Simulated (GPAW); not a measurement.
# Sn (Fd-3m) in GPAW: a series of runs

Aim: see how the results for Sn move with the level of theory and the settings. Levels: PBEsol+D3(BJ), PBEsol+D4, RPBE+D3(BJ), RPBE+D4. Tasks: relaxation of cell and atoms.

All numbers are computed with GPAW 26.7.0; they aren't measurements. Logs are shortened: lines on timing, memory, paths and dates and some standing lists are left out, and cuts for length are marked. The log counts tension as positive stress, the text compression.

## Step 1: The structure

The structure is cubic, space group Fd-3m (No. 227). The conventional cell has a = 6.467 Å, b = 6.467 Å, c = 6.467 Å, α = 90.00°, β = 90.00°, γ = 90.00°. Around Sn (site symmetry -43m) lie 4 Sn at 2.80 Å.

This isn't the form of Sn at room conditions, which is tetragonal (white tin).

## Step 2: Relaxation of cell and atoms, PBEsol+D3(BJ)

run.py

```python
from ase.calculators.mixing import SumCalculator
from ase.filters import FrechetCellFilter
from ase.io import read, write
from ase.optimize import BFGS
from dftd3.ase import DFTD3
from gpaw import GPAW, PW, setup_paths

setup_paths.insert(0, '.')

atoms = read('POSCAR')

calc = GPAW(mode=PW(600),
            xc='PBEsol',
            kpts={'size': (7, 7, 7), 'gamma': True},
            occupations={'name': 'fermi-dirac', 'width': 0.05},
            nbands=24,
            convergence={'density': 1e-05, 'forces': 0.0001},
            maxiter=150,
            txt='gpaw.txt')
atoms.calc = SumCalculator([calc, DFTD3(method='pbesol', damping='d3bj')])
opt = BFGS(FrechetCellFilter(atoms), trajectory='relax.traj', logfile='-')
done = opt.run(fmax=0.02, steps=100)
calc.write('gs.gpw')
write('result.traj', atoms)
print('Converged:', done)
print('Cell:', atoms.cell.cellpar().round(4))
print('Volume:', round(atoms.get_volume(), 4))
print(atoms.get_scaled_positions().round(5))
```

POSCAR

```
Sn
1.0
    0.0000000000      3.2333428000      3.2333428000
    3.2333428000      0.0000000000      3.2333428000
    3.2333428000      3.2333428000      0.0000000000
Sn
2
Direct
    0.7500000000      0.7500000000      0.7500000000
    0.5000000000      0.5000000000      0.5000000000
```

Potentials or basis: PAW data sets generated in the run's folder for this functional, pw.

Run with:

```bash
> gpaw-setup -f PBEsol Sn
> OMP_NUM_THREADS=1 python run.py
```

gpaw.txt:

```text
__  _  _
 | _ |_)|_||  |
 |__||  | ||/\| - 26.7.0

Input parameters:
  mode=PW(ecut=600.0),
  convergence={'density': 1e-05, 'forces': 0.0001},
  kpts=MonkhorstPack(size=(7, 7, 7), gamma=True),
  maxiter=150,
  nbands=24,
  occupations=Occupations(name='fermi-dirac', width=0.05),
  xc=XC(name='PBEsol')

Diagonalizing LCAO Hamiltonian
Converting LCAO to pw mode

            Sn

       Sn

Atoms  # Å, Bohr magnetons
|   | symbol |        x |        y |        z |    initial magnetic moments |
|---|--------|----------|----------|----------|-----------------------------|
| 0 |     Sn | 4.850014 | 4.850014 | 4.850014 | ( 0.0000,  0.0000,  0.0000) |
| 1 |     Sn | 3.233343 | 3.233343 | 3.233343 | ( 0.0000,  0.0000,  0.0000) |

Unit cell  # Å
| periodic |        x |        y |        z |  lengths |    angles |
|----------|----------|----------|----------|----------|-----------|
|      yes | 0.000000 | 3.233343 | 3.233343 | 4.572637 | 60.000000 |
|      yes | 3.233343 | 0.000000 | 3.233343 | 4.572637 | 60.000000 |
|      yes | 3.233343 | 3.233343 | 0.000000 | 4.572637 | 60.000000 |

Number of symmetries: 24
Symmetry operations  # r_c * U_cc + t_c -> r_c
|    | kind |            matrix            |
|----|------|------------------------------|
|  0 |  E   |  1, 0, 0,  0, 1, 0,  0, 0, 1 |
|  1 |  σ   |  1, 0, 0,  0, 0, 1,  0, 1, 0 |
|  2 |  σ   |  1, 0,-1,  0, 1,-1,  0, 0,-1 |
|  3 |  C3  |  1, 0,-1,  0, 0,-1,  0, 1,-1 |
|  4 |  C3  |  1,-1, 0,  0,-1, 1,  0,-1, 0 |
|  5 |  σ   |  1,-1, 0,  0,-1, 0,  0,-1, 1 |
|  6 |  σ   |  0, 1, 0,  1, 0, 0,  0, 0, 1 |
|  7 |  C3  |  0, 1, 0,  0, 0, 1,  1, 0, 0 |
|  8 |  C2  |  0, 1,-1,  1, 0,-1,  0, 0,-1 |
|  9 |  S4  |  0, 1,-1,  0, 0,-1,  1, 0,-1 |
| 10 |  C3  |  0, 0, 1,  1, 0, 0,  0, 1, 0 |
| 11 |  σ   |  0, 0, 1,  0, 1, 0,  1, 0, 0 |
| 12 |  S4  |  0, 0,-1,  1, 0,-1,  0, 1,-1 |
| 13 |  C3  |  0, 0,-1,  0, 1,-1,  1, 0,-1 |
[... 179 lines left out ...]
Stress tensor  # eV/Ang^3
|         x |         y |         z |
|-----------|-----------|-----------|
| -0.007925 |  0.000000 |  0.000000 |
|  0.000000 | -0.007925 |  0.000000 |
|  0.000000 |  0.000000 | -0.007925 |

Forces  # eV/Ang
|       x |        y |        z |
|---------|----------|----------|
| 0.00000 | -0.00000 | -0.00000 |  # Sn   0
| 0.00000 | -0.00000 |  0.00000 |  # Sn   1

Interpolating wave functions to new cell

            Sn

       Sn

Atoms  # Å, Bohr magnetons
|   | symbol |        x |        y |        z |    initial magnetic moments |
|---|--------|----------|----------|----------|-----------------------------|
| 0 |     Sn | 4.848718 | 4.848718 | 4.848718 | ( 0.0000,  0.0000,  0.0000) |
| 1 |     Sn | 3.232479 | 3.232479 | 3.232479 | ( 0.0000,  0.0000,  0.0000) |

Unit cell  # Å
| periodic |        x |         y |         z |  lengths |    angles |
|----------|----------|-----------|-----------|----------|-----------|
|      yes | 0.000000 |  3.232479 |  3.232479 | 4.571416 | 60.000000 |
|      yes | 3.232479 | -0.000000 |  3.232479 | 4.571416 | 60.000000 |
|      yes | 3.232479 |  3.232479 | -0.000000 | 4.571416 | 60.000000 |

Number of symmetries: 24
Symmetry operations  # r_c * U_cc + t_c -> r_c
|    | kind |            matrix            |
|----|------|------------------------------|
|  0 |  E   |  1, 0, 0,  0, 1, 0,  0, 0, 1 |
|  1 |  σ   |  1, 0, 0,  0, 0, 1,  0, 1, 0 |
|  2 |  σ   |  1, 0,-1,  0, 1,-1,  0, 0,-1 |
|  3 |  C3  |  1, 0,-1,  0, 0,-1,  0, 1,-1 |
|  4 |  C3  |  1,-1, 0,  0,-1, 1,  0,-1, 0 |
|  5 |  σ   |  1,-1, 0,  0,-1, 0,  0,-1, 1 |
|  6 |  σ   |  0, 1, 0,  1, 0, 0,  0, 0, 1 |
|  7 |  C3  |  0, 1, 0,  0, 0, 1,  1, 0, 0 |
|  8 |  C2  |  0, 1,-1,  1, 0,-1,  0, 0,-1 |
|  9 |  S4  |  0, 1,-1,  0, 0,-1,  1, 0,-1 |
| 10 |  C3  |  0, 0, 1,  1, 0, 0,  0, 1, 0 |
| 11 |  σ   |  0, 0, 1,  0, 1, 0,  1, 0, 0 |
| 12 |  S4  |  0, 0,-1,  1, 0,-1,  0, 1,-1 |
| 13 |  C3  |  0, 0,-1,  0, 1,-1,  1, 0,-1 |
[... 176 lines left out ...]
Stress tensor  # eV/Ang^3
|         x |         y |         z |
|-----------|-----------|-----------|
| -0.008166 |  0.000000 |  0.000000 |
|  0.000000 | -0.008166 | -0.000000 |
|  0.000000 | -0.000000 | -0.008166 |

Forces  # eV/Ang
|       x |        y |        z |
|---------|----------|----------|
| 0.00000 |  0.00000 | -0.00000 |  # Sn   0
| 0.00000 | -0.00000 |  0.00000 |  # Sn   1

Interpolating wave functions to new cell

            Sn

       Sn

Atoms  # Å, Bohr magnetons
|   | symbol |        x |        y |        z |    initial magnetic moments |
|---|--------|----------|----------|----------|-----------------------------|
| 0 |     Sn | 4.843680 | 4.843680 | 4.843680 | ( 0.0000,  0.0000,  0.0000) |
| 1 |     Sn | 3.229120 | 3.229120 | 3.229120 | ( 0.0000,  0.0000,  0.0000) |

Unit cell  # Å
| periodic |        x |        y |        z |  lengths |    angles |
|----------|----------|----------|----------|----------|-----------|
|      yes | 0.000000 | 3.229120 | 3.229120 | 4.566665 | 60.000000 |
|      yes | 3.229120 | 0.000000 | 3.229120 | 4.566665 | 60.000000 |
|      yes | 3.229120 | 3.229120 | 0.000000 | 4.566665 | 60.000000 |

Number of symmetries: 24
Symmetry operations  # r_c * U_cc + t_c -> r_c
|    | kind |            matrix            |
|----|------|------------------------------|
|  0 |  E   |  1, 0, 0,  0, 1, 0,  0, 0, 1 |
|  1 |  σ   |  1, 0, 0,  0, 0, 1,  0, 1, 0 |
|  2 |  σ   |  1, 0,-1,  0, 1,-1,  0, 0,-1 |
|  3 |  C3  |  1, 0,-1,  0, 0,-1,  0, 1,-1 |
|  4 |  C3  |  1,-1, 0,  0,-1, 1,  0,-1, 0 |
|  5 |  σ   |  1,-1, 0,  0,-1, 0,  0,-1, 1 |
|  6 |  σ   |  0, 1, 0,  1, 0, 0,  0, 0, 1 |
|  7 |  C3  |  0, 1, 0,  0, 0, 1,  1, 0, 0 |
|  8 |  C2  |  0, 1,-1,  1, 0,-1,  0, 0,-1 |
|  9 |  S4  |  0, 1,-1,  0, 0,-1,  1, 0,-1 |
| 10 |  C3  |  0, 0, 1,  1, 0, 0,  0, 1, 0 |
| 11 |  σ   |  0, 0, 1,  0, 1, 0,  1, 0, 0 |
| 12 |  S4  |  0, 0,-1,  1, 0,-1,  0, 1,-1 |
| 13 |  C3  |  0, 0,-1,  0, 1,-1,  1, 0,-1 |
[... 177 lines left out ...]
Stress tensor  # eV/Ang^3
|         x |         y |         z |
|-----------|-----------|-----------|
| -0.009118 | -0.000000 | -0.000000 |
| -0.000000 | -0.009118 |  0.000000 |
| -0.000000 |  0.000000 | -0.009118 |

Forces  # eV/Ang
|        x |        y |        z |
|----------|----------|----------|
|  0.00000 | -0.00000 | -0.00000 |  # Sn   0
| -0.00000 | -0.00000 |  0.00000 |  # Sn   1

# Writing to gs.gpw (mode='')
```

stdout:

```text
Step          Energy          fmax
BFGS:    0       -9.502289        0.037409
BFGS:    1       -9.502339        0.029760
BFGS:    2       -9.502429        0.000319
Converged: True
Cell: [ 4.5667  4.5667  4.5667 60.     60.     60.    ]
Volume: 67.3415
[[0.75 0.75 0.75]
 [0.5  0.5  0.5 ]]
```

It took 91 s on 1 thread of Arm Neoverse N1, shared host; peak memory 0.21 GiB.

Results:

```
Free energy                            : -9.5033 eV
Relaxed volume                         : 33.67 Å³/atom
Relaxed cell                           : a = 4.567 Å, b = 4.567 Å, c = 4.567 Å, α = 60.00°, β = 60.00°, γ = 60.00°
Space group after relaxing (to 0.05 Å) : Fd-3m (No. 227)
Energy gained by relaxing              : 0.1 meV/atom
Ionic steps                            : 3
Pressure after relaxing                : 0.0 GPa
Band gap on the k mesh                 : none (metal or under the smearing width)
Dispersion energy per atom             : -0.318 eV
```

Step by step:
```tsv
step	energy change (eV)	largest force (eV/Å)	pressure (GPa)	volume (Å³)
1	0.0000	0.0000	-0.18	67.61
2	0.0000	0.0000	-0.14	67.55
3	-0.0001	0.0000	0.00	67.34
```

Final structure:
```cif
data_structure
_symmetry_space_group_name_H-M 'P 1'
_symmetry_Int_Tables_number 1
_cell_length_a 4.5667
_cell_length_b 4.5667
_cell_length_c 4.5667
_cell_angle_alpha 60.000
_cell_angle_beta 60.000
_cell_angle_gamma 60.000
_cell_volume 67.34
loop_
_atom_site_label
_atom_site_type_symbol
_atom_site_fract_x
_atom_site_fract_y
_atom_site_fract_z
_atom_site_occupancy
Sn1 Sn 0.75000 0.75000 0.75000 1
Sn2 Sn 0.50000 0.50000 0.50000 1
```

Levels at points of the mesh, in eV from the Fermi level:
```csv
k point,band 11,band 12,band 13,band 14,band 15,band 16,band 17,band 18
"(0.00, 0.00, 0.00)",-10.66,-0.52,0.13,0.13,0.13,2.19,2.19,2.19
```

Caveat: the real-space grid changes only in steps as the cell moves; pairwise dispersion overbinds metals, which lowers pressure and volume.

## Step 3: Relaxation of cell and atoms, PBEsol+D4

run.py, as its differences from that of step 2:

```diff
@@ -4,3 +4,3 @@
 from ase.optimize import BFGS
-from dftd3.ase import DFTD3
+from dftd4.ase import DFTD4
 from gpaw import GPAW, PW, setup_paths
@@ -19,5 +19,5 @@
             txt='gpaw.txt')
-atoms.calc = SumCalculator([calc, DFTD3(method='pbesol', damping='d3bj')])
+atoms.calc = SumCalculator([calc, DFTD4(method='pbesol')])
 opt = BFGS(FrechetCellFilter(atoms), trajectory='relax.traj', logfile='-')
-done = opt.run(fmax=0.02, steps=100)
+done = opt.run(fmax=0.01, steps=60)
 calc.write('gs.gpw')
```

POSCAR is that of step 2.

Potentials or basis: PAW data sets generated in the run's folder for this functional, pw.

Run with:

```bash
> gpaw-setup -f PBEsol Sn
> OMP_NUM_THREADS=1 python run.py
```

Wall time 94 s (1 thread of Arm Neoverse N1, shared host); peak memory 0.21 GiB.

It converged, with:

- Free energy: -9.2737 eV
- Relaxed volume: 34.08 Å³/atom
- Relaxed cell: a = 4.585 Å, b = 4.585 Å, c = 4.585 Å, α = 60.00°, β = 60.00°, γ = 60.00°
- Space group after relaxing (to 0.05 Å): Fd-3m (No. 227)
- Energy gained by relaxing: 0.3 meV/atom
- Ionic steps: 3
- Pressure after relaxing: 0.0 GPa
- Band gap on the k mesh: none (metal or under the smearing width)
- Dispersion energy per atom: -0.200 eV

The path:
```tsv
step	energy change (eV)	largest force (eV/Å)	pressure (GPa)	volume (Å³)
1	0.0000	0.0000	0.38	67.61
2	-0.0002	0.0000	0.30	67.72
3	-0.0007	0.0000	0.00	68.16
```

Final structure:
```
CELL_PARAMETERS angstrom
0.00000 3.24219 3.24219
3.24219 0.00000 3.24219
3.24219 3.24219 0.00000
ATOMIC_POSITIONS crystal
Sn 0.75000 0.75000 0.75000
Sn 0.50000 0.50000 0.50000
```

Levels at points of the mesh, in eV from the Fermi level:
| k point | band 11 | band 12 | band 13 | band 14 | band 15 | band 16 | band 17 | band 18 |
| --- | --- | --- | --- | --- | --- | --- | --- | --- |
| (0.00, 0.00, 0.00) | -10.56 | -0.59 | 0.15 | 0.15 | 0.15 | 2.21 | 2.21 | 2.21 |

Caveat: the real-space grid changes only in steps as the cell moves; pairwise dispersion overbinds metals, which lowers pressure and volume. Zero-point motion and thermal expansion aren't in these numbers.

## Step 4: Relaxation of cell and atoms, RPBE+D3(BJ)

run.py

```python
from ase import Atoms
from ase.calculators.mixing import SumCalculator
from ase.filters import FrechetCellFilter
from ase.io import write
from ase.optimize import BFGS
from dftd3.ase import DFTD3
from gpaw import GPAW, PW

atoms = Atoms(['Sn', 'Sn'],
              cell=[[0.0, 3.2333428, 3.2333428],
                    [3.2333428, 0.0, 3.2333428],
                    [3.2333428, 3.2333428, 0.0]],
              scaled_positions=[[0.75, 0.75, 0.75],
                                [0.5, 0.5, 0.5]],
              pbc=True)

calc = GPAW(mode=PW(600),
            xc='RPBE',
            kpts={'size': (7, 7, 7), 'gamma': True},
            occupations={'name': 'fermi-dirac', 'width': 0.05},
            nbands=24,
            convergence={'density': 1e-05, 'forces': 0.0001},
            maxiter=150,
            txt='gpaw.txt')
atoms.calc = SumCalculator([calc, DFTD3(method='rpbe', damping='d3bj')])
opt = BFGS(FrechetCellFilter(atoms), trajectory='relax.traj', logfile='-')
done = opt.run(fmax=0.05, steps=40)
calc.write('gs.gpw')
write('result.traj', atoms)
print('Converged:', done)
print('Cell:', atoms.cell.cellpar().round(4))
print('Volume:', round(atoms.get_volume(), 4))
print(atoms.get_scaled_positions().round(5))
```

Potentials or basis: the program's PAW data sets (release 1.2.1) made for this functional, pw.

Run with:

```bash
> OMP_NUM_THREADS=1 python run.py
```

Wall time 2.1 min (1 thread of Arm Neoverse N1, shared host); peak memory 0.23 GiB.

It converged, with:

| Property | Result |
| --- | --- |
| Free energy | -10.4193 eV |
| Relaxed volume | 31.60 Å³/atom |
| Relaxed cell | a = 4.471 Å, b = 4.471 Å, c = 4.471 Å, α = 60.00°, β = 60.00°, γ = 60.00° |
| Space group after relaxing (to 0.05 Å) | Fd-3m (No. 227) |
| Energy gained by relaxing | 23.0 meV/atom |
| Ionic steps | 4 |
| Pressure after relaxing | 0.0 GPa |
| Band gap on the k mesh | none (metal or under the smearing width) |
| Dispersion energy per atom | -1.636 eV |

The path:
| step | energy change (eV) | largest force (eV/Å) | pressure (GPa) | volume (Å³) |
| --- | --- | --- | --- | --- |
| 1 | 0.0000 | 0.0000 | -3.15 | 67.61 |
| 2 | -0.0170 | 0.0000 | -2.57 | 66.65 |
| 3 | -0.0457 | 0.0000 | 0.30 | 62.82 |
| 4 | -0.0461 | 0.0000 | -0.02 | 63.20 |

Final structure:
```xyz
2
Lattice="0.0000 3.1615 3.1615 3.1615 0.0000 3.1615 3.1615 3.1615 0.0000" Properties=species:S:1:pos:R:3 pbc="T T T"
Sn    4.7422    4.7422    4.7422
Sn    3.1615    3.1615    3.1615
```

Levels at points of the mesh, in eV from the Fermi level:
```tsv
k point	band 10	band 11	band 12	band 13	band 14	band 15	band 16	band 17	band 18	band 19
(0.00, 0.00, 0.00)	-21.53	-11.21	-0.08	-0.03	-0.03	-0.03	2.06	2.06	2.06	5.17
```

Caveat: the real-space grid changes only in steps as the cell moves; pairwise dispersion overbinds metals, which lowers pressure and volume.

## Step 5: Relaxation of cell and atoms, RPBE+D4

run.py

```python
from ase.calculators.mixing import SumCalculator
from ase.filters import FrechetCellFilter
from ase.io import read, write
from ase.optimize import BFGS
from dftd4.ase import DFTD4
from gpaw import GPAW, PW

atoms = read('POSCAR')

calc = GPAW(mode=PW(600),
            xc='RPBE',
            kpts={'size': (7, 7, 7), 'gamma': True},
            occupations={'name': 'fermi-dirac', 'width': 0.05},
            nbands=24,
            convergence={'density': 1e-05, 'forces': 0.0001},
            maxiter=150,
            txt='gpaw.txt')
atoms.calc = SumCalculator([calc, DFTD4(method='rpbe')])
opt = BFGS(FrechetCellFilter(atoms), trajectory='relax.traj', logfile='-')
done = opt.run(fmax=0.02, steps=100)
calc.write('gs.gpw')
write('result.traj', atoms)
print('Converged:', done)
print('Cell:', atoms.cell.cellpar().round(4))
print('Volume:', round(atoms.get_volume(), 4))
print(atoms.get_scaled_positions().round(5))
```

POSCAR is that of step 3.

Run with:

```bash
> OMP_NUM_THREADS=1 python run.py
```

It took 97 s on 1 thread of Arm Neoverse N1, shared host; peak memory 0.21 GiB.

Results (log left out):

* Free energy: -8.5222 eV
* Relaxed volume: 35.05 Å³/atom
* Relaxed cell: a = 4.628 Å, b = 4.628 Å, c = 4.628 Å, α = 60.00°, β = 60.00°, γ = 60.00°
* Space group after relaxing (to 0.05 Å): Fd-3m (No. 227)
* Energy gained by relaxing: 6.7 meV/atom
* Ionic steps: 3
* Pressure after relaxing: 0.1 GPa
* Band gap on the k mesh: none (metal or under the smearing width)
* Dispersion energy per atom: -0.560 eV

The path:
```tsv
step	energy change (eV)	largest force (eV/Å)	pressure (GPa)	volume (Å³)
1	0.0000	0.0000	1.68	67.61
2	-0.0049	0.0000	1.32	68.12
3	-0.0134	0.0000	0.07	70.10
```

Final structure:
```yaml
crystal:
  lattice:
    - [0.00000, 3.27265, 3.27265]
    - [3.27265, 0.00000, 3.27265]
    - [3.27265, 3.27265, 0.00000]
  atoms:
    - { symbol: Sn, position: [0.75000, 0.75000, 0.75000] }
    - { symbol: Sn, position: [0.50000, 0.50000, 0.50000] }
```

Levels at points of the mesh, in eV from the Fermi level:
| k point | band 12 | band 13 | band 14 | band 15 | band 16 | band 17 |
| --- | --- | --- | --- | --- | --- | --- |
| (0.00, 0.00, 0.00) | -0.70 | 0.09 | 0.09 | 0.09 | 2.17 | 2.17 |

Caveat: the real-space grid changes only in steps as the cell moves; pairwise dispersion overbinds metals, which lowers pressure and volume. Zero-point motion and thermal expansion aren't in these numbers.

## Step 6: Overview

```csv
level,potentials or basis,fmax,max steps,gap on the mesh (eV),pressure (GPa),relaxed volume (Å³/atom)
PBEsol+D3(BJ),"PAW data sets generated in the run's folder for this functional, pw",0.02 eV/Å,100,none,0.0,33.67
PBEsol+D4,"PAW data sets generated in the run's folder for this functional, pw",0.01 eV/Å,60,none,0.0,34.08
RPBE+D3(BJ),"the program's PAW data sets (release 1.2.1) made for this functional, pw",0.05 eV/Å,40,none,0.0,31.60
RPBE+D4,"the program's PAW data sets (release 1.2.1) made for this functional, pw",0.02 eV/Å,100,none,0.1,35.05
```

Alike in all rows: task relaxation of cell and atoms; no spin polarisation; cell relaxed; k mesh 7 × 7 × 7; cutoff (eV) 600; smearing fermi-dirac 0.05 eV.

Caveats: the real-space grid changes only in steps as the cell moves; pairwise dispersion overbinds metals, which lowers pressure and volume.

Absolute energies hang on the potentials; compare differences alone.
